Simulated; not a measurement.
# Y2Ni2Sn: what changed settings do

All trials start from this input:

```yaml
crystal:
  lattice:
    - [-2.13574221, 2.79783742, 4.14641963]
    - [2.13574221, -2.79783742, 4.14641963]
    - [2.13574221, 2.79783742, -4.14641963]
  atoms:
    - { symbol: "Y", position: [0.70322189, 0.20322189, 0.5] }
    - { symbol: "Y", position: [0.29677811, 0.79677811, 0.5] }
    - { symbol: Ni, position: [0.71179623, 0.5, 0.21179623], spin: 2.0 }
    - { symbol: Ni, position: [0.28820377, 0.5, 0.78820377], spin: 2.0 }
    - { symbol: Sn, position: [0.0, 0.0, 0.0] }
basis:
  ecutwfc: 420
kpoints:
  mp_grid: { grid: [4, 4, 4] }
hamiltonian:
  xc: pbe
scf:
  occupations: { method: gaussian, width: 0.1 }
  lower_state_search: "off"
output:
  forces: true
  stress: true
  eigenvalues: true
  populations: true
magnetization:
  spin_polarized: true
```

Command:

```bash
dft run input.yaml --threads 1 --pin off --max-ram 1331MiB --backend cpu --events-out ev --progress --plain --runs-dir out
```

The run converges in 17 SCF iterations on 18 irreducible k-points: pressure 1.55 GPa, largest force 0.062 eV/Å, no gap, cell moment 0.00 μB. It warns that the starting moments were lost.

Settings here are deliberately varied, not converged. Each trial's input is given as a difference from the reference's; energies are extrapolated to zero smearing where there is one, and pressure is positive in compression.

Trial 1:

```diff
 crystal:
   atoms:
-    - { symbol: Ni, position: [0.71179623, 0.5, 0.21179623], spin: 2.0 }
-    - { symbol: Ni, position: [0.28820377, 0.5, 0.78820377], spin: 2.0 }
+    - { symbol: Ni, position: [0.71179623, 0.5, 0.21179623] }
+    - { symbol: Ni, position: [0.28820377, 0.5, 0.78820377] }
 kpoints:
-  mp_grid: { grid: [4, 4, 4] }
+  mp_grid: { grid: [2, 2, 2] }
 hamiltonian:
-  xc: pbe
+  xc: rpbe
 scf:
-  occupations: { method: gaussian, width: 0.1 }
-  lower_state_search: "off"
+  occupations: { method: fermi_dirac, width: 0.18 }
+  convergence: { dr2_threshold: "1e-9 eV" }
 output:
-  populations: true
+accuracy: medium
-magnetization:
-  spin_polarized: true
```

The run converges in 10 SCF iterations on 5 irreducible k-points: pressure 4.67 GPa, largest force 0.244 eV/Å, no gap. It warns that the SCF threshold is loose for the stress. Forces of RPBE on these PAW sets can be off by 10 %.

Trial 2:

```diff
 crystal:
   atoms:
-    - { symbol: Ni, position: [0.71179623, 0.5, 0.21179623], spin: 2.0 }
-    - { symbol: Ni, position: [0.28820377, 0.5, 0.78820377], spin: 2.0 }
+    - { symbol: Ni, position: [0.71179623, 0.5, 0.21179623] }
+    - { symbol: Ni, position: [0.28820377, 0.5, 0.78820377] }
 basis:
-  ecutwfc: 420
+  ecutwfc: 410
 kpoints:
-  mp_grid: { grid: [4, 4, 4] }
+  mp_grid: { grid: [2, 2, 2] }
 hamiltonian:
-  xc: pbe
+  xc: pbesol
 scf:
-  lower_state_search: "off"
 output:
-  populations: true
-magnetization:
-  spin_polarized: true
```

The run converges in 8 SCF iterations on 5 irreducible k-points: pressure -2.56 GPa, largest force 0.212 eV/Å, no gap. It warns that the cutoff lies under the recommended one, 420 eV for these potentials.

Trial 3:

```diff
 crystal:
   atoms:
-    - { symbol: Ni, position: [0.71179623, 0.5, 0.21179623], spin: 2.0 }
-    - { symbol: Ni, position: [0.28820377, 0.5, 0.78820377], spin: 2.0 }
+    - { symbol: Ni, position: [0.71179623, 0.5, 0.21179623] }
+    - { symbol: Ni, position: [0.28820377, 0.5, 0.78820377] }
 kpoints:
-  mp_grid: { grid: [4, 4, 4] }
+  mp_grid: { grid: [2, 2, 2], shift: [0.25, 0.25, 0.25] }
 scf:
-  lower_state_search: "off"
 output:
-  populations: true
-magnetization:
-  spin_polarized: true
```

The run converges in 8 SCF iterations on 2 irreducible k-points: energy 6.16 meV per atom below the reference, pressure 1.49 GPa, largest force 0.120 eV/Å.

Trial 4:

```diff
 crystal:
   atoms:
-    - { symbol: Ni, position: [0.71179623, 0.5, 0.21179623], spin: 2.0 }
-    - { symbol: Ni, position: [0.28820377, 0.5, 0.78820377], spin: 2.0 }
+    - { symbol: Ni, position: [0.71179623, 0.5, 0.21179623] }
+    - { symbol: Ni, position: [0.28820377, 0.5, 0.78820377] }
 kpoints:
-  mp_grid: { grid: [4, 4, 4] }
+  mp_grid: { kspacing: 1.1 }
 hamiltonian:
-  xc: pbe
+  xc: lda
 scf:
-  lower_state_search: "off"
 output:
-  populations: true
-magnetization:
-  spin_polarized: true
```

The run converges in 8 SCF iterations on 5 irreducible k-points: pressure -5.87 GPa, largest force 0.204 eV/Å, no gap.

Trial 5:

```diff
 crystal:
   atoms:
-    - { symbol: Ni, position: [0.71179623, 0.5, 0.21179623], spin: 2.0 }
-    - { symbol: Ni, position: [0.28820377, 0.5, 0.78820377], spin: 2.0 }
+    - { symbol: Ni, position: [0.71179623, 0.5, 0.21179623] }
+    - { symbol: Ni, position: [0.28820377, 0.5, 0.78820377] }
 kpoints:
-  mp_grid: { grid: [4, 4, 4] }
+  mp_grid: { kspacing: 0.94 }
 scf:
-  lower_state_search: "off"
 output:
-  stress: true
+  stress: false
-  populations: true
-magnetization:
-  spin_polarized: true
```

The run converges in 8 SCF iterations on 5 irreducible k-points: energy 44.1 meV per atom above the reference, largest force 0.230 eV/Å, no gap.

Trial 6:

```diff
 crystal:
   atoms:
-    - { symbol: Ni, position: [0.71179623, 0.5, 0.21179623], spin: 2.0 }
-    - { symbol: Ni, position: [0.28820377, 0.5, 0.78820377], spin: 2.0 }
+    - { symbol: Ni, position: [0.71179623, 0.5, 0.21179623] }
+    - { symbol: Ni, position: [0.28820377, 0.5, 0.78820377] }
 basis:
+  ecutrho_ratio: 12
 kpoints:
-  mp_grid: { grid: [4, 4, 4] }
+  mp_grid: { kspacing: 0.67 }
 scf:
-  lower_state_search: "off"
 output:
-  populations: true
-magnetization:
-  spin_polarized: true
```

The run converges in 7 SCF iterations on 8 irreducible k-points: energy 6.43 meV per atom above the reference, pressure 1.78 GPa, largest force 0.131 eV/Å, no gap.

Wall-clock times with 5 atoms in the input: LDA single point, 5 s; PBEsol single point, 5 s; RPBE single point, 5.6 s; PBE single point (4 runs), 3.4 to 25 s each. They ran on one thread (processor not recorded). The times give a sense of scale, and aren't a controlled comparison. The program was a development build.
